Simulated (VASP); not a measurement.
# MgH2O2 (Brucite) (P-3m1) in VASP: reference runs, part 2 of 2

VASP 6.6.1.

## Step 3: Single point, PBE (atoms moved at random, drawn with an rms of 0.05 Å)

The input, INCAR:

```
SYSTEM = MgH2O2
PREC = Accurate
ENCUT = 520
EDIFF = 1E-7
ISMEAR = -1
SIGMA = 0.05
LREAL = .False.
LASPH = .True.
NELM = 100
ALGO = Normal
ISIF = 2
LWAVE = .False.
LCHARG = .True.
GGA = PE
LELF = .True.
LVHAR = .True.
NBANDS = 16
```

The input, KPOINTS:

```
Automatic mesh
0
Gamma
  10 10 6
  0 0 0
```

The input, POSCAR:

```
MgH2O2
1.0
    3.1420000000      0.0000000000      0.0000000000
   -1.5710000000      2.7210518187      0.0000000000
    0.0000000000      0.0000000000      4.7660000000
Mg O H
1 2 2
Direct
   -0.0035060000     -0.0024130000     -0.0011020000
    0.6719470000      0.3253310000      0.7806590000
    0.3301230000      0.6760690000      0.2146880000
    0.6770540000      0.3487890000      0.5541180000
    0.3261680000      0.6475130000      0.4381340000
```

Potentials or basis: VASP PAW PBE potentials, release 64 (Mg, O, H).

Command:

```
> cat potpaw_PBE.64/Mg/POTCAR potpaw_PBE.64/O/POTCAR potpaw_PBE.64/H/POTCAR > POTCAR
> mpirun -np 1 vasp_std > vasp.out
```

OUTCAR:

```text
SYSTEM = MgH2O2
   PREC = Accurate
   ENCUT = 520
   EDIFF = 1E-7
   ISMEAR = -1
   LREAL = .False.
   LASPH = .True.
   NELM = 100
   ISIF = 2
   GGA = PE

 ion  position               nearest neighbor table
   1  0.996  0.998  0.999-   2 2.06   3 2.06   3 2.08   2 2.10   2 2.11   3 2.11
   2  0.672  0.325  0.781-   4 1.08   1 2.06   1 2.10   1 2.11
   3  0.330  0.676  0.215-   5 1.07   1 2.06   1 2.08   1 2.11
   4  0.677  0.349  0.554-   2 1.08
   5  0.326  0.648  0.438-   3 1.07

  LATTYP: Found a hexagonal cell.
 ALAT       =     3.1420000000
 C/A-ratio  =     1.5168682368

  Lattice vectors:

 A1 = (   3.1420000000,   0.0000000000,   0.0000000000)
 A2 = (  -1.5710000000,   2.7210518187,   0.0000000000)
 A3 = (   0.0000000000,   0.0000000000,   4.7660000000)

Analysis of symmetry for initial positions (statically):
=====================================================================
 Subroutine PRICEL returns:
 Original cell was already a primitive cell.

[... 204 lines left out ...]
 cond. band min:       4.1864007716   @ k =   0.0000   0.0000   0.0000
 fundamental gap:      3.7268090336
 Fermi energy:         1.5055101677

 k-point     1 :       0.0000    0.0000    0.0000
  band No.  band energies     occupation
      1     -17.4607      2.00000
      2     -16.1557      2.00000
      3      -6.3803      2.00000
      4      -2.3935      2.00000
      5      -0.3141      2.00000
      6      -0.2980      2.00000
[... 737 lines left out ...]
      3      -5.3116      2.00000
      4      -3.2027      2.00000
      5      -2.0839      2.00000
      6      -1.6995      2.00000
[... 8 lines left out ...]
     15      16.1405      0.00000
     16      19.0222      0.00000

 [... further k-points ...]

------------------------ aborting loop because EDIFF is reached ----------------------------------------

  FORCE on cell =-STRESS in cart. coord.  units (eV):
  Direction    XX          YY          ZZ          XY          YZ          ZX
  --------------------------------------------------------------------------------------
  -------------------------------------------------------------------------------------
  Total        1.1335875      0.7145052     -7.0939940     -0.0906316      0.4140787      0.0616996
  in kB       44.5726639     28.0943477   -278.9358705     -3.5636344     16.2815748      2.4260277
  external PRESSURE =     -68.7562863 kB  Pullay stress =       0.0000000 kB

 VOLUME and BASIS-vectors are now :
 -----------------------------------------------------------------------------
  energy-cutoff  :      520.00
  volume of cell :       40.75
      direct lattice vectors                 reciprocal lattice vectors
     3.142000000  0.000000000  0.000000000     0.318268619  0.183752473  0.000000000
    -1.571000000  2.721051819  0.000000000     0.000000000  0.367504945  0.000000000
     0.000000000  0.000000000  4.766000000     0.000000000  0.000000000  0.209819555

 POSITION                                       TOTAL-FORCE (eV/Angst)
 -----------------------------------------------------------------------------------
      1.56377      2.71449      4.76075         0.067456      0.052727     -0.102870
      1.60016      0.88524      3.72062        -0.245118      0.336805     -3.686016
     -0.02486      1.83962      1.02320         0.215224     -0.421722      3.451719
      1.57936      0.94907      2.64093         0.087307     -0.322774      3.557677
      0.00758      1.76192      2.08815        -0.124870      0.354963     -3.220510
 -----------------------------------------------------------------------------------
    total drift:                                0.000113      0.000010      0.000093

  FREE ENERGIE OF THE ION-ELECTRON SYSTEM (eV)
  ---------------------------------------------------
  free  energy   TOTEN  =       -26.4605196852 eV

  energy  without entropy=      -26.4605196851  energy(sigma->0) =      -26.46051969
```

stdout:

```text
POSCAR found type information on POSCAR MgO H
 POSCAR found :  3 types and       5 ions
 scaLAPACK will be used
 LDA part: xc-table for (Slater+PW92), standard interpolation
 POSCAR, INCAR and KPOINTS ok, starting setup
 FFT: planning ... GRIDC
 FFT: planning ... GRID_SOFT
 FFT: planning ... GRID
 WAVECAR not read
 entering main loop
```

It took 90 s on 1 thread of AMD EPYC 9R45 (Zen 5), shared host; peak memory 0.27 GiB.

What came out:

| Quantity | Value |
| --- | --- |
| Free energy | -26.4605 eV |
| Pressure | -6.9 GPa |
| Largest force | 3.709 eV/Å |
| Band gap on the k mesh | 3.73 eV, direct |

Forces on the atoms (eV/Å):
```
Mg   0.067  0.053 -0.103
O   -0.245  0.337 -3.686
O    0.215 -0.422  3.452
H    0.087 -0.323  3.558
H   -0.125  0.355 -3.221
```

Stress tensor (GPa, compression positive):
```
  4.46  -0.36   0.24
 -0.36   2.81   1.63
  0.24   1.63 -27.89
```

## Step 4: Against experiment

Step 2. Against the measured gap of MgH2O2, 4.6 eV (optical; “Unusual dimensionality effects and surface charge density in 2D Mg(OH)2”, 2016, pmc:4742812), the calculated 4.21 eV is off by -0.39 eV. The value is that of PBE on a finite k mesh, which can miss the band edges, without temperature or zero-point motion. Semilocal functionals fall short of measured gaps as a rule.
